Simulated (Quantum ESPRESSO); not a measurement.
## ZnO (zincite): dielectric tensor with LDA

The system is ZnO (zincite).

```
Zn O
1.0
     3.24931    0.00000    0.00000
    -1.62465    2.81398    0.00000
     0.00000    0.00000    5.20571
Zn O
2 2
Direct
  0.66667 0.33333 0.00000
  0.33333 0.66667 0.50000
  0.33333 0.66667 0.87901
  0.66667 0.33333 0.37901
```

| Property | Result |
| --- | --- |
| Program | Quantum ESPRESSO 7.5 |
| Task | dielectric tensor |
| Functional | LDA |
| Potentials or basis | PseudoDojo 0.4.1 SR LDA standard |
| Cutoff | 1143 eV |
| Density cutoff | 4572 eV |
| k mesh | 10 × 10 × 6, shifted |
| Occupations | fermi-dirac, width 0.05 eV |
| Spin | no spin polarisation |
| Form of the LDA correlation | PW92 |
| Mixing beta | 0.5 |
| Most SCF iterations | 120 |
| SCF threshold | 8e-10 Ry |

```
Largest force                           : 0.054 eV/Å
Electronic dielectric tensor (diagonal) : 5.33, 5.33, 4.96
Born charges (mean of the diagonal)     : Zn +2.13; O -2.13 e
```

Forces in eV/Å, atoms in the order of the input:
```
Zn   0.000  0.000 -0.054
Zn   0.000  0.000 -0.054
O    0.000  0.000  0.054
O    0.000  0.000  0.054
```

Levels at points of the mesh, in eV from the valence-band top:
```
           k point  band 22  band 23  band 24  band 25  band 26  band 27  band 28  band 29  band 30  band 31
(0.00, 0.00, 0.08)    -0.78    -0.78    -0.25     0.00     0.00     1.02     5.09     8.21    12.72    12.72
```

Electronic dielectric tensor:
```
5.33 0.00 0.00
0.00 5.33 0.00
0.00 0.00 4.96
```

Born effective charge tensors (e):
atom 1, Zn
```
2.12 0.00 0.00
0.00 2.12 0.00
0.00 0.00 2.16
```
atom 2, Zn
```
2.12 0.00 0.00
0.00 2.12 0.00
0.00 0.00 2.16
```
atom 3, O
```
-2.12  0.00  0.00
 0.00 -2.12  0.00
 0.00  0.00 -2.15
```
atom 4, O
```
-2.12  0.00  0.00
 0.00 -2.12  0.00
 0.00  0.00 -2.15
```

Wall time 40 min on 1 thread of Intel(R) Xeon(R) Processor @ 2.50GHz (Skylake/Cascade Lake), on a shared host, peak memory 0.16 GiB.

Caveat: the mesh is thin for the dielectric tensor, Born charges and intensities, which usually come out too large.
